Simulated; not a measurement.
A sound run on ZrNb (Cmmm), field of 600 T on the spins (DFT, PBE, PAW with the program's default frozen-core files, scalar-relativistic):

```yaml
crystal:
  lattice:
    - [1.720188, -2.439556, 0.0]
    - [1.720188, 2.439556, 0.0]
    - [0.0, 0.0, 4.869488]
  atoms:
    - { symbol: Zr, position: [0.5, 0.5, 0.5], spin: 0.05 }
    - { symbol: Nb, position: [0.0, 0.0, 0.0], spin: 0.05 }
magnetization:
  spin_polarized: true
  magnetic_field: 600
kpoints:
  mp_grid: { grid: [12, 12, 7] }
scf:
  occupations: { method: fermi_dirac, width: 0.1 }
  convergence: { dr2_threshold: 1.0e-10 }
  lower_state_search: "off"
hamiltonian:
  xc: pbe
  pseudopotentials: { kind: paw }
output:
  forces: true
  stress: true
  eigenvalues: true
```

It converged in 15 iterations. Site moments (μB): Zr1 0.10, Nb2 0.11. Cell moment 0.32 μB. Pressure -1.05 GPa.

The input is then changed, output keys apart:

```diff
+  max_iter: 100
+  hubbard: { sites: [{ species: Nb, l: d, u_eff: 40.0 }] }
```

Q: How does the run end?

A: Self-consistency was reached. Free energy -8722.4047 eV against -8735.9406 eV (not comparable, since the functional, the files or the filling changed), cell moment 3.04 μB, pressure 71.70 GPa. These settings were drawn wide on purpose, so the numbers show their effect and aren't offered as converged values. The fault put in on purpose is an enormous or negative U; the log may name another complaint first.
```
Zr: projections on atomic orbitals take those of the free atom [Ar 3d10] 4s2 4p6 4d2 5s2, of charge +0.00 (hamiltonian.pseudopotentials.projection_atoms); the dataset's partial waves leave at most 4.4e-6 of an orbital's norm unspanned inside its sphere
Nb: projections on atomic orbitals take those of the free atom [Ar 3d10] 4s2 4p6 4d4 5s1, of charge +0.00 (hamiltonian.pseudopotentials.projection_atoms); the dataset's partial waves leave at most 4.9e-6 of an orbital's norm unspanned inside its sphere
Engine: dft
Pseudopotentials: kind: paw
Pseudopotential: Zr, paw, valence charge 12, recommended cutoff 420 eV (normal), Zr.paw
Pseudopotential: Nb, paw, valence charge 13, recommended cutoff 420 eV (normal), Nb.paw
Functional definition: PBE
  parameter kappa = 0.804
  parameter beta = 0.06672455060314922
  exchange = pbe_x(kappa = kappa, mu = beta*pi^2/3)
  correlation = pbe_c(beta = beta)
Crystal: 2 atoms, lattice volume = 40.870 Å³
Basis set: ecut = 420 eV, 773 PW (Γ), exchange–correlation on 40×40×72 points (8 copies of the dense FFT grid, shifted against one another)
Bands: 17, of which v1, the nominal top of the filled ones, is band 13 counted from 1 (12 counted from 0)
Symmetry: 8 space group operations
Space group: Cmmm (ITA 65), of the structure as read, at distance tolerance 3.4e-5 Å
Magnetic group: BNS 65.481 (UNI 579), of the structure as read, at distance tolerance 3.4e-5 Å
k-points: 172 of 1008
Non-local potential: Zr, projectors of the file, l = 0: 3, l = 1: 2, l = 2: 2, l = 3: 2
Non-local potential: Nb, projectors of the file, l = 0: 3, l = 1: 2, l = 2: 2, l = 3: 1
[...]
  E_zeeman     = -0.105544  (= −μ_B·B·M)
  E_ewald      = -2378.653166
  E_smearing   = -0.056501  (= −TS)
  E_closure    = 0.000000  (closes the sum)
  Σ components = -8722.404739   (vs F -8722.404739, Δ=0.00e0)
--- Forces (eV/Å), atoms counted from 1 ---
  atom   1  Zr    -0.00000000     0.00000000     0.00000000
  atom   2  Nb     0.00000000     0.00000000     0.00000000
  max |Σ_I F_I| component: 6.31e-30 eV/Å
--- Stress (GPa, compression-positive) ---
       73.483936       0.000000       0.000000
        0.000000      59.765136       0.000000
        0.000000       0.000000      81.849553
  P = ⅓ Tr σ = 71.6995 GPa (716.995 kbar)
--- Band table (eV; the first three rows and the last of 344) ---
  k-point 0 ↑: bands = ["-40.3617", "-29.9437", "-16.5692", "-16.5562", "-16.3159", "-8.4805", "-7.7226", "-7.4121", "-4.3719", "-3.7615", "-3.2114", "9.3171", "15.9411", "17.2490", "17.8593", "21.4058", "21.9227"]
  k-point 1 ↑: bands = ["-40.3510", "-29.9630", "-16.5626", "-16.5561", "-16.3159", "-8.5228", "-7.8291", "-7.4133", "-4.3582", "-3.6868", "-3.2231", "9.5407", "15.4238", "17.2075", "17.8323", "21.3690", "21.6017"]
  k-point 2 ↑: bands = ["-40.3227", "-30.0087", "-16.5554", "-16.5480", "-16.3159", "-8.6135", "-8.0529", "-7.4161", "-4.3232", "-3.5303", "-3.2493", "10.1700", "14.3595", "16.9969", "17.7739", "21.0052", "21.3005"]
  k-point 171 ↓: bands = ["-38.5596", "-29.7848", "-15.2334", "-15.1737", "-14.5538", "-8.4208", "-8.1203", "-8.0803", "15.1976", "15.2464", "18.6115", "19.0135", "22.8336", "23.7412", "24.4902", "24.9067", "27.6926"]
Occupation matrices written to <dir>
```

Of two timed runs behind this (inputs of 2 atoms), the shorter took 18 s of wall time and the longer 52 s, on one thread of Arm Neoverse V2. Launch command: `dft run input.yaml --threads 1 --pin off --max-ram 3072MiB --backend cpu --events-out ev --progress --plain --runs-dir out`. The hosts were shared, so the times are rough. The program was a development build.
